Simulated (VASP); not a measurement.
A run of VASP 6.6.1:

File INCAR:

```
SYSTEM = SnIr
ALGO     = Fast           ! electronic algorithm
EDIFF    = 1E-6           ! SCF threshold, eV
ENCUT    = 520            ! plane-wave cutoff, eV
GGA      = PE             ! functional
ISIF     = 2              ! what is computed and relaxed
ISMEAR   = 0              ! smearing method
LASPH    = .True.         ! aspherical terms in the spheres
LCHARG   = .False.        ! write CHGCAR
LREAL    = .False.        ! projectors in reciprocal space
LWAVE    = .False.        ! write WAVECAR
NBANDS   = 31             ! bands
NELM     = 100            ! most SCF steps
PREC     = Accurate       ! precision mode
SIGMA    = 0.1            ! smearing width, eV
```

File KPOINTS:

```
k-points
0
Gamma
  6 6 4
  0 0 0
```

Contents of POSCAR:

```
SnIr
1.0
    4.0338507904      0.0000002915      0.0000000000
   -2.0169256477      3.4934171138      0.0000000000
    0.0000000000      0.0000000000      5.6628916665
Sn Ir
2 2
Direct
    0.6666666667      0.3333333333      0.7500000000
    0.3333333333      0.6666666667      0.2500000000
    0.0000000000      0.0000000000      0.5000000000
    0.0000000000      0.0000000000      0.0000000000
```

Potentials or basis: VASP PAW PBE potentials, release 64 (Sn_d, Ir).

Command:

```sh
$ cat potpaw_PBE.64/Sn_d/POTCAR potpaw_PBE.64/Ir/POTCAR > POTCAR
$ mpirun -np 1 vasp_std > vasp.out
```

Hardware: 1 thread of AMD EPYC 9R45 96-Core Processor (Zen 5), with other jobs on the host.

Problem. How long does it take, and how much memory?

Solution. Wall time 23 s on 1 thread of AMD EPYC 9R45 96-Core Processor (Zen 5), with other jobs on the host, peak memory 0.18 GiB. Counts: scf iterations 15, k points 21.
